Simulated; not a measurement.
## InAg3 under changes of volume

One of the cells (17.791 Å³/atom); the others are scaled copies at fixed shape and fractional positions:

```xyz
4
Lattice="4.1440 0.0000 0.0000 0.0000 4.1440 0.0000 0.0000 0.0000 4.1440" Properties=species:S:1:pos:R:3 pbc="T T T"
In    0.0000    0.0000    0.0000
Ag    2.0720    2.0720    0.0000
Ag    2.0720    0.0000    2.0720
Ag    0.0000    2.0720    2.0720
```

| Quantity | Value |
| --- | --- |
| Program | unnamed code |
| Functional | r2SCAN |
| Potentials or basis | built-in PAW |
| Cutoff | 500 eV (not typed: the program's choice for these potentials) |
| k mesh | 7 × 7 × 7 |
| Occupations | fermi-dirac, width 0.05 eV |
| Spin | no spin polarisation |

| volume (Å³/atom) | energy over the lowest point (meV/atom) | pressure (GPa) |
| --- | --- | --- |
| 16.723 | ? | ? |
| 17.079 | 28.23 | 8.0 |
| 17.435 | 13.45 | 5.3 |
| 17.791 | 4.28 | 3.0 |
| 18.147 | 0.00 | 0.9 |
| 18.503 | 0.01 | -0.9 |
| 18.858 | 3.77 | -2.4 |

Problem. What does the run at 16.723 Å³/atom give?

Solution. Energy over the lowest point 49.36 meV/atom; pressure 11.1 GPa.

Worked out: A Birch-Murnaghan fit of order 3 (a polynomial in V^(-2/3)) to the other rows has its minimum at 18.32 Å³/atom with B0 = V·E''(V) = 93 GPa and B' = 5.9. It gives 49.39 meV/atom at 16.723 Å³/atom, against the run's 49.36, and -dE/dV = 11.1 GPa, against 11.1.

Energies are extrapolated to zero smearing.

Caveats: the PAW data sets come from PBE, with cores solved anew for the run's functional, which leaves a small shift of forces and pressure.

Time and hardware: 7 timed runs behind this (r2SCAN single point; inputs of 4 atoms) needed 3.2 to 4.6 s of wall time each (median 3.4 s), on 2 threads of AMD EPYC 7R13 (Zen 3). Launch command: `dft run input.yaml --threads 2 --pin off --max-ram 5632MiB --backend cpu --events-out ev --progress --plain --runs-dir out`. The hosts were shared, so the times are rough. The program was a development build.
